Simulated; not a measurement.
# Te2Mo: relaxation of cell and atoms with PBEsol

Aim: the relaxation of cell and atoms of Te2Mo with PBEsol.

Program: an electronic-structure code. These are calculated values, not measurements. Logs are shortened: lines on timing, memory, paths and dates and some standing lists are left out, and cuts for length are marked.

**1. The slab as given**

The cell holds a slab with vacuum, 9 atoms: a = 3.562 Å, b = 3.562 Å, c = 31.563 Å, α = 90.00°, β = 90.00°, γ = 120.00°.

**2. Relaxation of cell and atoms, PBEsol, target pressure 30 GPa, at which the enthalpy is minimised**

Contents of input.yaml:

```yaml
crystal:
  lattice:
    - [3.5624185427, 0.0, 0.0]
    - [-1.7812092714, 3.0851449569, 0.0]
    - [0.0, 0.0, 31.56326574]
  atoms:
    - { symbol: Te, position: [0.0, 0.0, 0.05676208] }
    - { symbol: Te, position: [0.3333333333, 0.6666666667, 0.28898622] }
    - { symbol: Te, position: [0.3333333333, 0.6666666667, 0.82440425] }
    - { symbol: Te, position: [0.3333333333, 0.6666666667, 0.17559575] }
    - { symbol: Te, position: [0.3333333333, 0.6666666667, 0.71101378] }
    - { symbol: Te, position: [0.0, 0.0, 0.94323792] }
    - { symbol: Mo, position: [0.3333333333, 0.6666666667, 0.0] }
    - { symbol: Mo, position: [0.0, 0.0, 0.23230601] }
    - { symbol: Mo, position: [0.0, 0.0, 0.76769399] }
hamiltonian:
  xc: pbesol
  pseudopotentials: { kind: paw }
kpoints:
  mp_grid: { grid: [7, 7, 1] }
scf:
  occupations: { method: fermi_dirac, width: 0.05 }
output:
  forces: true
  stress: true
  eigenvalues: true
relax:
  f_tol: 0.01
  max_steps: 40
  cell: { stress_tol: 0.05, p_target: 30.0 }
```

Potentials or basis: built-in PAW.

The run is started by

```bash
$ dft run input.yaml --threads 4 --pin off --max-ram 11264MiB --backend cpu --events-out ev --progress --plain --runs-dir out
```

What it wrote:

```text
Warning: RAYON_NUM_THREADS=4 ignored (pool sized by the plan → 4); use --threads N
Engine: dft, x86_64-unknown-linux-gnu
Pseudopotentials: kind: paw
Pseudopotential: Te, paw, valence charge 16, recommended cutoff 420 eV (normal), Te.paw
Pseudopotential: Mo, paw, valence charge 14, recommended cutoff 420 eV (normal), Mo.paw
Functional definition: PBEsol
  exchange = pbesol_x
  correlation = pbesol_c
Crystal: 9 atoms, lattice volume = 346.899 Å³
Basis set: ecut = 420 eV, 6699 PW (Γ), exchange–correlation on 48×48×432 points (8 copies of the dense FFT grid, shifted against one another)
Bands: 83, of which v1, the nominal top of the filled ones, is band 69 counted from 1 (68 counted from 0)
Symmetry: 12 space group operations
Space group: P-6m2 (ITA 187), of the structure as read, at distance tolerance 7.0e-5 Å
k-points: 8 of 49 (time reversal used)
Non-local potential: Te, projectors of the file, l = 0: 2, l = 1: 2, l = 2: 2, l = 3: 2
Non-local potential: Mo, projectors of the file, l = 0: 3, l = 1: 2, l = 2: 2, l = 3: 1
PAW form: soft (Blöchl's): semilocal exchange-correlation on the pseudo side does not see the compensation charge
PAW frozen core: Te, regenerated for the run's functional, and the local potential with it (the file was generated under x = pbe(κ = 0.804, μ = 0.2195149727645171), c = pbe(β = 0.06672455060314922))
PAW frozen core: Mo, regenerated for the run's functional, and the local potential with it (the file was generated under x = pbe(κ = 0.804, μ = 0.2195149727645171), c = pbe(β = 0.06672455060314922))
PAW one-centre angular grid: Te, 590 points (default); XC on 64 Gauss nodes
PAW one-centre angular grid: Mo, 590 points (default); XC on 64 Gauss nodes
Initial density: superposition of atomic densities (neutral atoms: chi_scale 0, normalization atom), corrected by the library's trained network
Initial wavefunctions: pseudopotential atomic-orbital guess
Functional: x = pbesol(κ = 0.804, μ = 0.12345679012345678), c = pbesol(β = 0.046)
SCF iter   1: F=—  HF=-56103.869009 eV  |F-HF|=—  |Δ(HF+E_count)|=         —  Δρ=4.33e-3  dr2=9.19e-2  ethr=1.77e-3  ⟨swp⟩=8.5  Hψ=2699  notcnv=0  defer=1
preconditioner: auto → Resta (q_TF=auto, 2.340 Å⁻¹)  ε∞=5.3  [insulator: Δε(μ)=1.116 eV  Ē_g=7.075 eV  σ=0.050 eV  W_gap=1.00  n_scr=88 (ndim 8)  ℏωp=14.7 eV  f_vac=0.327  D(μ)=0.00/eV (n_scr^D=0)  ε∞_Penn≈5.3  vacuum switching on, ρ_ref=3.6e-3 e/Å³]
SCF iter   2: F=—  HF=-56103.867825 eV  |F-HF|=—  |Δ(HF+E_count)|=   1.18e-3  Δρ=2.33e-3  dr2=2.57e-2  ethr=6.66e-5  ⟨swp⟩=2.2  Hψ=1050  notcnv=0  defer=25
SCF iter   3: F=—  HF=-56103.869011 eV  |F-HF|=—  |Δ(HF+E_count)|=   1.19e-3  Δρ=1.41e-3  dr2=4.68e-3  ethr=1.86e-5  ⟨swp⟩=2.0  Hψ=737  notcnv=0  defer=25
SCF iter   4: F=—  HF=-56103.870442 eV  |F-HF|=—  |Δ(HF+E_count)|=   1.43e-3  Δρ=7.04e-4  dr2=3.30e-3  ethr=3.39e-6  ⟨swp⟩=2.0  Hψ=804  notcnv=0  defer=25
SCF iter   5: F=—  HF=-56103.870509 eV  |F-HF|=—  |Δ(HF+E_count)|=   6.72e-5  Δρ=1.76e-4  dr2=1.20e-4  ethr=2.39e-6  ⟨swp⟩=2.0  Hψ=721  notcnv=0  defer=25
SCF iter   6: F=—  HF=-56103.870587 eV  |F-HF|=—  |Δ(HF+E_count)|=   7.79e-5  Δρ=5.33e-5  dr2=2.33e-5  ethr=8.70e-8  ⟨swp⟩=2.0  Hψ=854  notcnv=0  defer=25
SCF iter   7: F=—  HF=-56103.870829 eV  |F-HF|=—  |Δ(HF+E_count)|=   2.42e-4  Δρ=4.70e-5  dr2=2.56e-5  ethr=1.69e-8  ⟨swp⟩=2.0  Hψ=846  notcnv=0  defer=25
SCF iter   8: F=—  HF=-56103.870827 eV  |F-HF|=—  |Δ(HF+E_count)|=   1.34e-6  Δρ=1.29e-5  dr2=1.81e-6  ethr=1.69e-8  ⟨swp⟩=2.0  Hψ=734  notcnv=0  defer=25
SCF iter   9: F=—  HF=-56103.870828 eV  |F-HF|=—  |Δ(HF+E_count)|=   3.00e-7  Δρ=3.88e-6  dr2=1.75e-7  ethr=1.31e-9  ⟨swp⟩=2.0  Hψ=822  notcnv=0  defer=25
iter 10 did not close the SCF: its close was put off until two iterations running show no level that it waits for move by more than its bar (scf_convergence_deferred on its scf_iter line)
SCF iter  10: F=-56103.870828 eV  HF=-56103.870828 eV  |F-HF|=4.05e-9  |Δ(HF+E_count)|=   8.55e-8  Δρ=1.21e-6  dr2=1.11e-8  ethr=7.25e-11  ⟨swp⟩=13.2  Hψ=2640  notcnv=0
[... 355 lines left out ...]
Internal energy: -56100.116590 eV  (E = F + TS)
E sigma→0 (E₀):  -56100.127986 eV
Entropy (-TS):   -0.022792 eV (-2.532 meV/atom)
Fermi energy:    18.306506 eV
--- Per-component energies (eV) ---
  E_band       = -1020.293097
  E_kinetic    = 2466.745425
  E_local      = -8208.433525  (includes V_loc(G=0)·N_el)
  E_nonlocal   = -1404.795287
  E_hartree    = 5096.787121
  E_xc         = -1313.028493
  E_vxc        = -1344.272436  (∫ρ·V_xc dr)
  E_paw        = -36945.278080  (= ΣΔE_a)
  E_vpaw       = -2723.110752  (= ΣTr[D̂ρ^β])
  E_aug_tail   = -0.000831  (compensation charges beyond the density's cutoff)
  E_ewald      = -15794.989708
  E_core_change = 2.876789  (= ΣΔE_core)
  E_smearing   = -0.022792  (= −TS)
  E_closure    = 0.000000  (closes the sum)
  Σ components = -56100.139382   (vs F -56100.139382, Δ=0.00e0)
--- Forces (eV/Å), atoms counted from 1 ---
  atom   1  Te    -0.00000000     0.00000000     0.00154889
  atom   2  Te    -0.00000000    -0.00000000    -0.00201023
  atom   3  Te    -0.00000000    -0.00000000    -0.00063844
  atom   4  Te    -0.00000000    -0.00000000     0.00063844
  atom   5  Te    -0.00000000    -0.00000000     0.00201023
  atom   6  Te    -0.00000000     0.00000000    -0.00154889
  atom   7  Mo     0.00000000    -0.00000000     0.00000000
  atom   8  Mo     0.00000000     0.00000000     0.00367726
  atom   9  Mo    -0.00000000     0.00000000    -0.00367726
  max |Σ_I F_I| component: 3.70e-17 eV/Å
--- Stress (GPa, compression-positive) ---
       29.987194      -0.000000       0.000000
       -0.000000      29.987194       0.000000
        0.000000       0.000000      29.993876
  P = ⅓ Tr σ = 29.9894 GPa (299.894 kbar)
--- Band table (eV; the first three rows and the last of 8) ---
  k-point 0: bands = ["-42.6488", "-42.6172", "-42.6172", "-19.2141", "-19.2141", "-19.2015", "-19.2015", "-19.1639", "-19.1639", "-19.1637", "-19.1637", "-19.1519", "-19.1461", "-19.1461", "-19.1452", "-19.1357", "-19.1357", "-19.1025", "-19.1024", "-19.0867", "-19.0867", "-19.0857", "-19.0857", "-19.0335", "-19.0335", "-19.0323", "-19.0323", "-18.9827", "-18.9601", "-18.9601", "-18.9515", "-18.9515", "-18.9475", "-17.0592", "-17.0456", "-17.0456", "-16.6090", "-16.6090", "-16.5633", "-16.5633", "-16.5632", "-16.5632", "2.4653", "2.7596", "3.4117", "4.1377", "4.4266", "5.0915", "10.0998", "11.3907", "11.7106", "14.0381", "14.2296", "15.5651", "16.1368", "16.1368", "16.2159", "16.2159", "16.2256", "16.2256", "17.1162", "17.1251", "17.1251", "17.1961", "17.1961", "17.2415", "17.2415", "18.2862", "18.5479", "21.4737", "21.4737", "21.5068", "21.5068", "21.8892", "21.8892", "22.1952", "22.1952", "22.5763", "22.5763", "22.6545", "22.6545", "25.0758", "25.4153"]
  k-point 1: bands = ["-42.6420", "-42.6104", "-42.6104", "-19.2137", "-19.2084", "-19.2024", "-19.1894", "-19.1667", "-19.1667", "-19.1533", "-19.1532", "-19.1516", "-19.1496", "-19.1476", "-19.1459", "-19.1382", "-19.1380", "-19.0988", "-19.0986", "-19.0897", "-19.0896", "-19.0879", "-19.0866", "-19.0376", "-19.0360", "-19.0215", "-19.0202", "-18.9770", "-18.9681", "-18.9619", "-18.9600", "-18.9534", "-18.9411", "-17.0282", "-17.0142", "-17.0141", "-16.6801", "-16.6342", "-16.6341", "-16.6233", "-16.5775", "-16.5774", "2.8649", "3.1339", "3.7885", "4.4976", "4.7636", "5.3574", "10.5290", "11.6849", "11.9921", "14.0575", "14.3052", "15.3390", "15.4754", "15.4990", "15.8161", "15.9031", "16.4527", "16.5306", "16.5778", "16.5918", "16.6870", "16.6956", "16.7493", "16.8209", "17.5762", "17.6939", "18.1357", "20.0631", "20.3503", "20.6479", "20.6484", "20.9535", "20.9684", "20.9898", "21.1230", "21.4697", "22.1395", "22.2859", "22.5747", "24.5023", "25.1390"]
  k-point 2: bands = ["-42.6267", "-42.5951", "-42.5951", "-19.2306", "-19.2137", "-19.1823", "-19.1762", "-19.1762", "-19.1719", "-19.1634", "-19.1631", "-19.1499", "-19.1427", "-19.1422", "-19.1310", "-19.1259", "-19.1256", "-19.1043", "-19.1030", "-19.0888", "-19.0870", "-19.0800", "-19.0797", "-19.0450", "-19.0424", "-18.9968", "-18.9945", "-18.9855", "-18.9761", "-18.9635", "-18.9605", "-18.9560", "-18.9262", "-16.9597", "-16.9449", "-16.9447", "-16.8366", "-16.7901", "-16.7899", "-16.6553", "-16.6093", "-16.6093", "4.0138", "4.2049", "4.8368", "5.5121", "5.7040", "6.0842", "11.5058", "12.0669", "12.3911", "12.9986", "13.1241", "13.5173", "13.7437", "14.4356", "14.4761", "15.1951", "15.6114", "15.7335", "15.8258", "15.8796", "16.0456", "16.4209", "16.5210", "16.9664", "17.1365", "17.4422", "17.4879", "18.7095", "19.4786", "19.5647", "19.6782", "20.1254", "20.4620", "20.6933", "20.6936", "21.5992", "21.9723", "21.9810", "22.8080", "23.2779", "23.4964"]
  k-point 7: bands = ["-42.6094", "-42.5779", "-42.5779", "-19.2410", "-19.2013", "-19.1787", "-19.1743", "-19.1715", "-19.1677", "-19.1640", "-19.1594", "-19.1522", "-19.1510", "-19.1378", "-19.1294", "-19.1283", "-19.1224", "-19.1099", "-19.1049", "-19.0925", "-19.0857", "-19.0654", "-19.0653", "-19.0244", "-19.0213", "-18.9999", "-18.9942", "-18.9860", "-18.9793", "-18.9713", "-18.9647", "-18.9487", "-18.9140", "-16.9086", "-16.8842", "-16.8686", "-16.8684", "-16.8617", "-16.8616", "-16.7924", "-16.7458", "-16.7457", "6.4431", "6.4561", "6.7270", "7.1135", "7.1726", "7.3923", "11.4062", "11.4351", "11.4776", "11.7584", "11.7686", "12.1800", "12.6604", "12.7109", "13.1353", "13.3592", "13.4049", "13.6733", "13.7735", "14.9672", "15.0839", "15.3939", "15.6496", "16.4022", "16.8658", "17.2305", "17.3966", "18.5363", "18.8373", "18.9434", "19.7492", "19.7722", "20.0843", "20.4970", "20.6989", "20.9576", "21.9572", "22.4542", "22.7960", "22.9371", "23.3074"]
--- Relaxed structure (25 steps of the walk, 25 accepted, 1 SCFs on fresh bases) ---
  F+E_penalty+E_count = -56100.13938163 eV   max|allowed force component| = 3.677e-3 eV/Å   (the final SCF, on the basis selected at the relaxed cell)
  cell:  # Å, volume = 170.7894 Å³
    - [3.1962396948867697, 2.5900175614896447e-11, 0.0]
    - [-1.5981198474658151, 2.7680247723432156, 0.0]
    - [0.0, 0.0, 19.304187758318683]
  atoms:
    - { symbol: Te, position: [1.5407439555097887e-33, -2.17018904013385e-17, 0.09555219127224202] }
    - { symbol: Te, position: [0.3333333333333333, 0.6666666666666666, 0.41847102355894467] }
    - { symbol: Te, position: [0.3333333333333333, 0.6666666666666666, 0.7728345315263998] }
    - { symbol: Te, position: [0.3333333333333333, 0.6666666666666666, 0.2271654684736001] }
    - { symbol: Te, position: [0.3333333333333333, 0.6666666666666666, 0.5815289764410554] }
    - { symbol: Te, position: [1.5407439555097887e-33, -2.17018904013385e-17, 0.9044478087277577] }
    - { symbol: Mo, position: [0.3333333333333333, 0.6666666666666666, 3.419745932042286e-19] }
    - { symbol: Mo, position: [1.5407439555097887e-33, -2.17018904013385e-17, 0.3227318851543036] }
    - { symbol: Mo, position: [1.5407439555097887e-33, -2.17018904013385e-17, 0.6772681148456969] }
```

It took 1.9 min on 4 threads of Intel Xeon 6975P-C (Granite Rapids), shared host; peak memory 1 GiB.

What came out:

```yaml
Free_energy: -56100.1394 eV
Relaxed_volume: 18.98 Å³/atom
Relaxed_cell: a = 3.196 Å, b = 3.196 Å, c = 19.304 Å, α = 90.00°, β = 90.00°, γ = 120.00°
Space_group_after_relaxing_to_0.05_Å: P-6m2 (No. 187)
Energy_change_on_relaxing_the_enthalpy_is_what_falls: +414.6 meV/atom
Ionic_steps: 26
Largest_force_after_relaxing: 0.004 eV/Å
Band_gap_on_the_k_mesh: none (metal or under the smearing width)
```

Forces on the atoms (eV/Å):
```
Te   0.000  0.000  0.002
Te   0.000  0.000 -0.002
Te   0.000  0.000 -0.001
Te   0.000  0.000  0.001
Te   0.000  0.000  0.002
Te   0.000  0.000 -0.002
Mo   0.000  0.000  0.000
Mo   0.000  0.000  0.004
Mo   0.000  0.000 -0.004
```

Step by step:
```csv
step,energy change (eV),largest force (eV/Å),volume (Å³)
1,0.0000,0.1776,346.90
2,0.7896,2.0530,299.63
3,2.4905,2.4178,257.47
4,4.1289,2.1457,232.23
5,5.0015,1.7856,221.36
6,5.1337,1.3768,216.53
7,5.1230,1.2411,212.50
8,5.0661,1.2087,208.79
9,4.9625,1.1972,205.42
10,4.8676,1.1917,202.14
11,4.7616,1.1822,199.03
12,4.6153,1.1261,196.28
13,4.6569,1.2359,192.57
14,4.0868,0.9098,192.42
15,4.0086,0.9063,189.51
16,4.2290,1.0624,185.12
17,4.1101,1.1023,182.71
18,4.0512,1.0999,180.06
19,3.9314,1.0562,177.83
20,3.8244,0.9951,175.60
21,3.7482,0.8199,173.52
22,3.7500,0.4790,171.56
23,3.7471,0.1430,170.67
24,3.7174,0.0112,170.80
25,3.7197,0.0037,170.79
26,3.7314,0.0037,170.79
```

Final structure:
```xyz
9
Lattice="3.1962 0.0000 0.0000 -1.5981 2.7680 0.0000 0.0000 0.0000 19.3042" Properties=species:S:1:pos:R:3 pbc="T T T"
Te    0.0000    0.0000    1.8446
Te    0.0000    1.8453    8.0782
Te    0.0000    1.8453   14.9189
Te    0.0000    1.8453    4.3852
Te    0.0000    1.8453   11.2259
Te    0.0000    0.0000   17.4596
Mo    0.0000    1.8453    0.0000
Mo    0.0000    0.0000    6.2301
Mo    0.0000    0.0000   13.0741
```

Levels at points of the mesh, in eV from the Fermi level:
| k point | band 67 | band 68 | band 69 | band 70 | band 71 | band 72 |
| --- | --- | --- | --- | --- | --- | --- |
| (0.00, 0.00, 0.00) | -1.07 | -0.02 | 0.24 | 3.17 | 3.17 | 3.20 |

Caveat: the volume moved by over 15 %; the plane-wave basis is chosen anew once the cell has moved, so the energies of steps on either side of that aren't comparable; the PAW data sets come from PBE, with cores solved anew for the run's functional, which leaves a small shift of forces and pressure. The run has no spin-orbit coupling, so splittings on Te are missing.
